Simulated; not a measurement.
Zr: the effect of functional

The system is Zr.

```
Zr
1.0
    -1.84550    1.84550    1.84550
     1.84550   -1.84550    1.84550
     1.84550    1.84550   -1.84550
Zr
1
Cartesian
  0.0000 0.0000 0.0000
```

This isn't the form of Zr at room conditions, which is hcp.

The cell isn't the ideal one: volume scaled by 1.06.

Alike in all runs:

| Property | Result |
| --- | --- |
| Program | unnamed code |
| Task | single point |
| Potentials or basis | built-in PAW |
| k mesh | 10 × 10 × 10 |
| Occupations | fermi-dirac, width 0.05 eV |
| Spin | no spin polarisation |

| functional | cutoff | pressure (GPa) |
| --- | --- | --- |
| LDA | 420 eV (not typed: the program's choice for these potentials) | -13.1 |
| PBEsol | 420 eV (not typed: the program's choice for these potentials) | ? |
| r2SCAN | 500 eV (not typed: the program's choice for these potentials) | -6.9 |

Problem. What does the run with functional PBEsol give?

Solution. Pressure -10.6 GPa.

Caveats: the PAW data sets come from PBE, with cores solved anew for the run's functional, which leaves a small shift of forces and pressure.

Wall time of the runs: LDA single point, 0.44 s; PBEsol single point, 0.59 s; r2SCAN single point, 1.1 s. They ran on 2 threads of Arm Neoverse V2. This isn't a like-for-like benchmark. The hosts were shared, so the times are rough. The program was a development build.
